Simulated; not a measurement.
## Deforming CdTe

```
Cd Te
1.0
     4.63327    0.00000    0.00000
    -2.31663    4.01253    0.00000
     0.00000    0.00000    7.60243
Cd Te
2 2
Direct
  0.33333 0.66667 0.00036
  0.66667 0.33333 0.50036
  0.33333 0.66667 0.37464
  0.66667 0.33333 0.87464
```

Atoms are numbered in the order listed.

The cell is the one relaxed in the Materials Project (mp-12779), not relaxed further here; entries there can be hypothetical.

No spin–orbit coupling, which matters for the heavy atoms here.

All numbers below come from an electronic-structure code, DFT, PBEsol, all-electron PAW with datasets made for the crystal, scalar-relativistic.

The runs use a Γ-centred 8×8×4 k mesh, Fermi–Dirac smearing of 0.01 eV, cutoff 240 eV (chosen by the program for this cell), no spin polarisation.

The unchanged cell is at -1.26 GPa.

x, y and z are the Cartesian axes of the cell as listed; fractional coordinates follow a strain, and an engineering shear is twice the off-diagonal strain component.

Vzz stands for the principal value of largest size of the field-gradient tensor, whatever its axis.

Spin–orbit coupling is left out, which moves gradients at and beside heavy atoms by some per cent and at worst by a factor of two.

Q: One change gave: energy change +6 meV/atom; stress change (xx, yy, zz, yz, xz, xy) 0.10, 0.07, 0.04, 0.52, 0.52, 0.79 GPa, compression positive; change of the force on Te4 (-0.261, -0.106, -0.020) eV/Å; Vzz in 10²¹ V/m²: Cd1 0.07 → -2.17 (η = 0.74), Cd2 0.07 → 1.46 (η = 0.42), Te3 0.82 → -3.11 (η = 0.31), Te4 0.82 → -1.98 (η = 0.49); gap on the k mesh 0.59 → 0.52 eV. Which change was it?
A. equal xy, yz and zx engineering shear strains of +1 %
B. equal xy, yz and zx engineering shear strains of -1 %
C. equal xy, yz and zx engineering shear strains of -2 %
D. equal xy, yz and zx engineering shear strains of +3 %
E. equal xy, yz and zx engineering shear strains of -3 %
F. equal xy, yz and zx engineering shear strains of +2 %

A: E. For equal xy, yz and zx engineering shear strains of -1 %: energy change under 1 meV/atom; stress change (xx, yy, zz, yz, xz, xy) 0.01, 0.01, 0.00, 0.17, 0.17, 0.26 GPa, compression positive; change of the force on Te4 (-0.081, -0.031, -0.002) eV/Å; Vzz in 10²¹ V/m²: Cd1 0.07 → -0.74 (η = 0.67), Cd2 0.07 → 0.48 (η = 0.53), Te3 0.82 → -1.18 (η = 0.84), Te4 0.82 → 0.94 (η = 0.76); gap on the k mesh 0.59 → 0.57 eV. For equal xy, yz and zx engineering shear strains of +2 %: energy change +2 meV/atom; stress change (xx, yy, zz, yz, xz, xy) 0.04, 0.03, 0.02, -0.33, -0.33, -0.51 GPa, compression positive; change of the force on Te4 (0.146, 0.050, -0.009) eV/Å; Vzz in 10²¹ V/m²: Cd1 0.07 → 1.42 (η = 0.90), Cd2 0.07 → -0.98 (η = 0.32), Te3 0.82 → 2.19 (η = 0.31), Te4 0.82 → 1.40 (η = 0.44); gap on the k mesh 0.59 → 0.56 eV. For equal xy, yz and zx engineering shear strains of -2 %: energy change +3 meV/atom; stress change (xx, yy, zz, yz, xz, xy) 0.04, 0.03, 0.02, 0.34, 0.34, 0.52 GPa, compression positive; change of the force on Te4 (-0.168, -0.066, -0.009) eV/Å; Vzz in 10²¹ V/m²: Cd1 0.07 → -1.46 (η = 0.73), Cd2 0.07 → 0.97 (η = 0.45), Te3 0.82 → -2.13 (η = 0.45), Te4 0.82 → -1.38 (η = 0.72); gap on the k mesh 0.59 → 0.55 eV. For equal xy, yz and zx engineering shear strains of +1 %: energy change under 1 meV/atom; stress change (xx, yy, zz, yz, xz, xy) 0.01, 0.01, 0.00, -0.17, -0.17, -0.26 GPa, compression positive; change of the force on Te4 (0.076, 0.027, -0.002) eV/Å; Vzz in 10²¹ V/m²: Cd1 0.07 → 0.70 (η = 0.96), Cd2 0.07 → -0.50 (η = 0.25), Te3 0.82 → 1.28 (η = 0.44), Te4 0.82 → 0.99 (η = 0.43); gap on the k mesh 0.59 → 0.57 eV. For equal xy, yz and zx engineering shear strains of +3 %: energy change +6 meV/atom; stress change (xx, yy, zz, yz, xz, xy) 0.09, 0.07, 0.04, -0.49, -0.49, -0.76 GPa, compression positive; change of the force on Te4 (0.213, 0.070, -0.020) eV/Å; Vzz in 10²¹ V/m²: Cd1 0.07 → 2.14 (η = 0.89), Cd2 0.07 → -1.45 (η = 0.34), Te3 0.82 → 3.19 (η = 0.22), Te4 0.82 → 1.90 (η = 0.40); gap on the k mesh 0.59 → 0.54 eV.

Cost: 7 timed runs behind this (inputs of 4 atoms) took 38 to 61 s of wall time each (median 39 s), on one thread of Arm Neoverse V2 or Intel Xeon 6975P-C (Granite Rapids). Launch command: `dft run input.yaml --threads 1 --pin off --max-ram 6144MiB --backend cpu --events-out ev --progress --plain --runs-dir out`. The hosts were shared, and the program was a development build.
